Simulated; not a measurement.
# Does relaxation matter for the field gradients of CsMgPO₄?

Start: a refined structure from the COD, atoms as given.

Space group Pnma (No. 62); a = 8.9327, b = 5.5277, c = 9.6487 Å.

| site | Wyckoff | site symmetry | x | y | z |
| --- | --- | --- | --- | --- | --- |
| Cs | 4c | .m. | 0.4972 | 0.2500 | 0.7033 |
| Mg | 4c | .m. | 0.3217 | 0.2500 | 0.0811 |
| P | 4c | .m. | 0.2030 | 0.2500 | 0.4147 |
| O13 | 4c | .m. | 0.2603 | 0.2500 | 0.2680 |
| O17 | 8d | 1 | 0.2629 | 0.0260 | 0.4885 |
| O25 | 4c | .m. | 0.0336 | 0.2500 | 0.4150 |

One atom of each set is listed.

Computed with an electronic-structure code: DFT, PBE, plane waves and PAW, scalar-relativistic, 420 eV cutoff, Γ-centred 3×4×3 k-points, Fermi–Dirac smearing 0.02 eV.

The largest force at the start is 1.7 eV/Å. Relaxing the ions at fixed cell moves them by 0.115 Å at most (atom 20, O) and 0.086 Å rms. End positions:

Cs (0.5010, 0.2500, 0.7010)
Mg (0.3249, 0.2500, 0.0804)
P (0.2114, 0.2500, 0.4202)
O13 (0.2678, 0.2500, 0.2697)
O17 (0.2734, 0.0225, 0.4950)
O25 (0.0389, 0.2500, 0.4241)

```
site  moved (Å)                                                 first shell before                                                  first shell after  V_zz before (10²¹ V/m²)  η before
  Cs      0.041  15 O at 3.20–4.00 Å; also 4 Mg at 3.82–3.99 Å, 3 P at 3.83–3.87 Å  15 O at 3.11–4.04 Å; also 5 P at 3.75–3.96 Å, 4 Mg at 3.81–3.98 Å                    -1.59      0.74
  Mg      0.029                                                 4 O at 1.88–1.92 Å                                                 4 O at 1.90–1.93 Å                    -0.38      0.34
   P      0.091                                                 4 O at 1.51–1.52 Å                                                 4 O at 1.54–1.55 Å                    -0.31      0.82
 O13      0.068                          1 P at 1.51 Å, 1 Mg at 1.88 Å, angle 177°                          1 P at 1.54 Å, 1 Mg at 1.90 Å, angle 176°                     8.03      0.08
 O17      0.115                          1 P at 1.52 Å, 1 Mg at 1.92 Å, angle 136°                          1 P at 1.55 Å, 1 Mg at 1.93 Å, angle 132°                     7.86      0.07
 O25      0.100                          1 P at 1.51 Å, 1 Mg at 1.89 Å, angle 179°                          1 P at 1.54 Å, 1 Mg at 1.91 Å, angle 177°                     8.33      0.02
```

Q: What are V_zz and η after the relaxation?

A: 

| site | V_zz after | η after | change of V_zz |
| --- | --- | --- | --- |
| Cs | 1.57 | 0.45 | – |
| Mg | -0.49 | 0.44 | -0.11 |
| P | 0.37 | 0.30 | – |
| O13 | 8.96 | 0.06 | +0.93 |
| O17 | 8.48 | 0.10 | +0.62 |
| O25 | 9.23 | 0.00 | +0.90 |

The largest change of V_zz along a kept axis is on O13, from 8.03 to 8.96. In per cent, |V_zz| changes by +8 to +12 on O (all sites that start above 0.5, bar those whose gradient vanishes or changes sign or whose main axis turns by over 40°). On Cs, P the largest principal value lies along another axis in the second run, so the two V_zz can't be compared directly.

Without spin–orbit coupling (the program notes it for Cs) the gradients can shift by some per cent, and by up to a factor of two, as the program warns.

Timing: of two timed runs behind this (inputs of 28 atoms), the shorter took 56 s of wall time and the longer 3.1 min, on one thread of Intel Xeon Platinum 8488C (Sapphire Rapids). Launch command: `dft run input.yaml --threads 1 --pin off --max-ram 3072MiB --backend cpu --events-out ev --progress --plain --runs-dir out`. The hosts were shared, so the times are rough. The program was a development build.
